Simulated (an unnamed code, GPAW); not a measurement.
## A script for MgSe (PBE in single-zeta orbitals)

These are simulated results from GPAW 26.7.0, not measurements. The cell began as a database structure and was relaxed with r2SCAN in plane waves (unnamed code). All runs are without spin polarisation.

Space group F-43m (No. 216), cubic; conventional cell a = 5.947 Å, 26.29 Å³ an atom. Around Mg lie 4 Se at 2.58 Å; around Se lie 4 Mg at 2.58 Å.

The basis is minimal: single zeta, one radial function for each shell that the log's basis lists. It describes the filled bands fairly and the empty ones poorly.

run.py reads:

```python
import json
from ase import Atoms
from gpaw import GPAW, PW, FermiDirac

atoms = Atoms(['Mg', 'Se'],
              cell=[[0.0, 2.97354065, 2.97354065], [2.97354065, 0.0, 2.97354065], [2.97354065, 2.97354065, 0.0]],
              scaled_positions=[[0.0, 0.0, 0.0], [0.25, 0.25, 0.25]],
              pbc=True)
calc = GPAW(mode='lcao', basis='sz(dzp)', h=0.2, xc='PBE', kpts={'size': (6, 6, 6), 'gamma': True},
            occupations=FermiDirac(0.02), maxiter=100, legacy_gpaw=True, txt='gpaw.txt')
atoms.calc = calc
res = {'energy': atoms.get_potential_energy(force_consistent=True)}
res['electrons'] = calc.get_number_of_electrons()
res['k'] = calc.get_ibz_k_points().tolist()
res['levels'] = [calc.get_eigenvalues(kpt=i).tolist() for i in range(len(res['k']))]
points = [[0.0, 0.0, 0.0], [-0.5, -0.5, 0.0], [-0.375, -0.375, 0.25], [-0.375, 0.0, 0.375], [0.0, 0.0, 0.5], [-0.5, -0.25, 0.25]]
bands = calc.fixed_density(kpts=points, symmetry='off', txt='bands.txt')
res['points'] = [bands.get_eigenvalues(kpt=i).tolist() for i in range(len(points))]
json.dump(res, open('results.json', 'w'))
print('free energy (eV):', round(res['energy'], 5))
```

Command: `python run.py`.

The log gpaw.txt, trimmed of paths, versions and times, then the last line on the terminal. An iter line gives the energy in eV and the logarithms of the changes of orbitals (plane waves alone) and density (c: converged):

```
___ ___ ___ _ _ _
 |   |   |_  | | | |

 | | | | | . | | | |

 |__ |  _|___|_____|  26.7.0
 |___|_|

Input parameters:
  basis: sz(dzp)
  h: 0.2
  kpts: {gamma: True,
         size: (6, 6, 6)}
  maxiter: 100
  mode: lcao
  occupations: {fixmagmom: False,
                name: fermi-dirac,
                width: 0.02}
  xc: PBE

System changes: positions, numbers, cell, pbc, initial_charges, initial_magmoms

Initialize ...

species:
  Mg:
    name:    Magnesium
    Z:       12.0
    valence: 10
    core:    2
    charge:  0.0  # [|e|]
    compensation charges:
      type: gauss
      rc: 0.33  # [Å]
      lmax: 2
    cutoffs:
      filter: 1.86  # [Å]
      core: 0.54  # [Å]
    projectors
    | kind |    occ | energy [eV] | rcut [Å] |

    |------|--------|-------------|----------|

    |   2s |  2.000 |     -79.840 |    1.090 |

    |   3s |  2.000 |      -4.705 |    1.090 |

    |   2p |  6.000 |     -46.613 |    1.085 |

    |   3p |  0.000 |      -1.330 |    1.085 |

    |    d |        |       0.000 |    1.037 |

    LCAO basis set for Mg:
      Name: sz(dzp)
      Number of radial functions: 4
      Number of spherical harmonics: 8
        l=0, rc=2.7969 Bohr: 2s-sz confined orbital
        l=0, rc=9.2344 Bohr: 3s-sz confined orbital
        l=1, rc=3.1406 Bohr: 2p-sz confined orbital
        l=1, rc=12.7188 Bohr: 3p-sz confined orbital
      Number of RI-basis functions 0

  Se:
    name:    Selenium
    Z:       34.0
    valence: 6
    core:    28
    charge:  0.0  # [|e|]
    compensation charges:
      type: gauss
      rc: 0.27  # [Å]
      lmax: 2
    cutoffs:
      filter: 1.77  # [Å]
      core: 2.67  # [Å]
    projectors
    | kind |    occ | energy [eV] | rcut [Å] |

    |------|--------|-------------|----------|

    |   4s |  2.000 |     -17.277 |    0.847 |

    |   4p |  4.000 |      -6.512 |    1.005 |

    |    s |        |       9.935 |    0.847 |

    |    p |        |      20.699 |    1.005 |

    |    d |        |       0.000 |    0.847 |

    LCAO basis set for Se:
      Name: sz(dzp)
      Number of radial functions: 2
      Number of spherical harmonics: 4
        l=0, rc=5.7344 Bohr: 4s-sz confined orbital
        l=1, rc=7.2656 Bohr: 4p-sz confined orbital
      Number of RI-basis functions 0

Reference energy: -71553.177019  # eV

Spin-paired calculation

Convergence criteria:
 Maximum [total energy] change in last 3 cyles: 0.0005 eV / valence electron
 Maximum integral of absolute [dens]ity change: 0.0001 electrons / valence electron
 Maximum integral of absolute [eigenst]ate change: 4e-08 eV^2 / valence electron
 Maximum number of scf [iter]ations: 100
 (Square brackets indicate name in SCF output, whereas a 'c' in
 the SCF output indicates the quantity has converged.)

Symmetries present (total): 24

  ( 1  0  0)  ( 1  0  0)  ( 1  0 -1)  ( 1  0 -1)  ( 1 -1  0)  ( 1 -1  0)
  ( 0  1  0)  ( 0  0  1)  ( 0  1 -1)  ( 0  0 -1)  ( 0 -1  1)  ( 0 -1  0)
  ( 0  0  1)  ( 0  1  0)  ( 0  0 -1)  ( 0  1 -1)  ( 0 -1  0)  ( 0 -1  1)

  ( 0  1  0)  ( 0  1  0)  ( 0  1 -1)  ( 0  1 -1)  ( 0  0  1)  ( 0  0  1)
  ( 1  0  0)  ( 0  0  1)  ( 1  0 -1)  ( 0  0 -1)  ( 1  0  0)  ( 0  1  0)
  ( 0  0  1)  ( 1  0  0)  ( 0  0 -1)  ( 1  0 -1)  ( 0  1  0)  ( 1  0  0)

  ( 0  0 -1)  ( 0  0 -1)  ( 0 -1  1)  ( 0 -1  1)  ( 0 -1  0)  ( 0 -1  0)
  ( 1  0 -1)  ( 0  1 -1)  ( 1 -1  0)  ( 0 -1  0)  ( 1 -1  0)  ( 0 -1  1)
  ( 0  1 -1)  ( 1  0 -1)  ( 0 -1  0)  ( 1 -1  0)  ( 0 -1  1)  ( 1 -1  0)

  (-1  1  0)  (-1  1  0)  (-1  0  1)  (-1  0  1)  (-1  0  0)  (-1  0  0)
  (-1  0  1)  (-1  0  0)  (-1  1  0)  (-1  0  0)  (-1  1  0)  (-1  0  1)
  (-1  0  0)  (-1  0  1)  (-1  0  0)  (-1  1  0)  (-1  0  1)  (-1  1  0)

216 k-points: 6 x 6 x 6 Monkhorst-Pack grid + [1/12,1/12,1/12]
16 k-points in the irreducible part of the Brillouin zone
       k-points in crystal coordinates                weights
   0:     0.00000000    0.00000000    0.00000000          1/216
   1:     0.16666667    0.16666667    0.00000000          6/216
   2:     0.16666667    0.16666667    0.16666667          8/216
   3:     0.33333333    0.16666667    0.16666667         12/216
   4:     0.33333333    0.33333333   -0.33333333         12/216
   5:     0.33333333    0.33333333    0.00000000          6/216
   6:     0.33333333    0.33333333    0.16666667         24/216
   7:     0.33333333    0.33333333    0.33333333          8/216
   8:     0.50000000    0.33333333   -0.33333333         24/216
   9:     0.50000000    0.33333333   -0.16666667         12/216
          ...
  15:     0.50000000    0.50000000    0.50000000          4/216

Wave functions: LCAO
  Diagonalizer: Serial LAPACK
  Atomic Correction: dense with blas
  Data-type: complex

Occupation numbers: Fermi-Dirac:
  width: 0.0200  # eV

Eigensolver
   LCAO using direct dense diagonalizer

Densities:
  Coarse grid: 16*16*16 grid
  Fine grid: 32*32*32 grid
  Total Charge: 0.000000

Density mixing:
  Method: separate
  Backend: msr1
  Linear mixing parameter: 0.05
  old densities: 10
  Width of damping distribution: 1.1
  Damping of long wavelength oscillations: 20

Hamiltonian:
  XC and Coulomb potentials evaluated on a 32*32*32 grid
  Using the PBE Exchange-Correlation functional
  Interpolation: tri-quintic (5. degree polynomial)
  Poisson solver: FastPoissonSolver using
    Stencil: 12*3+1=37 point O(h^6) finite-difference Laplacian
    FFT axes: [np.int64(0), np.int64(1), np.int64(2)]
    FST axes: []

XC parameters: PBE with 2 nearest neighbor stencil

Total number of cores used: 1

Number of atoms: 2
Number of atomic orbitals: 12
Number of bands in calculation: 12
Number of valence electrons: 16
Bands to converge: occupied
Positions:
   0 Mg     0.000000    0.000000    0.000000    ( 0.0000,  0.0000,  0.0000)
   1 Se     1.486770    1.486770    1.486770    ( 0.0000,  0.0000,  0.0000)

Unit cell:
           periodic     x           y           z      points  spacing
  1. axis:    yes    0.000000    2.973541    2.973541    16     0.2146
  2. axis:    yes    2.973541    0.000000    2.973541    16     0.2146
  3. axis:    yes    2.973541    2.973541    0.000000    16     0.2146

  Lengths:   4.205222   4.205222   4.205222
  Angles:   60.000000  60.000000  60.000000

Effective grid spacing dv^(1/3) = 0.2342

iter:   1    -6.646253        c
iter:   2    -6.625457        c -1.27
iter:   3    -6.537013        c -1.30
iter:   4    -6.537348        c -2.01
iter:   5    -6.537405c       c -2.35
iter:   6    -6.537401c       c -3.58
iter:   7    -6.537400c       c -4.33c

Converged after 7 iterations.

Energy contributions relative to reference atoms: (reference = -71553.177019)

Kinetic:        +16.059040
Potential:      -14.242098
External:        +0.000000
XC:              -8.523746
Entropy (-ST):   -0.000000
Local:           +0.169404
SIC:             +0.000000
--------------------------
Free energy:     -6.537400
Extrapolated:    -6.537400

Showing only first 2 kpts
 Kpt  Band  Eigenvalues  Occupancy
  0     6      2.20145    2.00000
  0     7      2.20145    2.00000
  0     8      4.63818    0.00000
  0     9      9.89890    0.00000

  1     6      1.81261    2.00000
  1     7      1.81612    2.00000
  1     8      6.24130    0.00000
  1     9      8.85543    0.00000

Fermi level: 3.09812

Gap: 2.437 eV
Transition (v -> c):
  (s=0, k=0, n=7, [0.00, 0.00, 0.00]) -> (s=0, k=0, n=8, [0.00, 0.00, 0.00])
No difference between direct/indirect transitions

free energy (eV): -6.5374
```

The gap in the log is over the mesh alone; results.json adds the listed points. PBE in single-zeta orbitals gives a gap of 2.44 eV. On the same cell, plane-wave PBE (unnamed code, 8×8×8 k points and the special points) gives a gap of 2.65 eV and r2SCAN a gap of 3.33 eV; on shared hosts these took about 3.2 and 8.2 core-seconds on the 2-atom cell. Semilocal gaps usually lie below measured ones.

The runs are scalar-relativistic, without spin-orbit coupling.
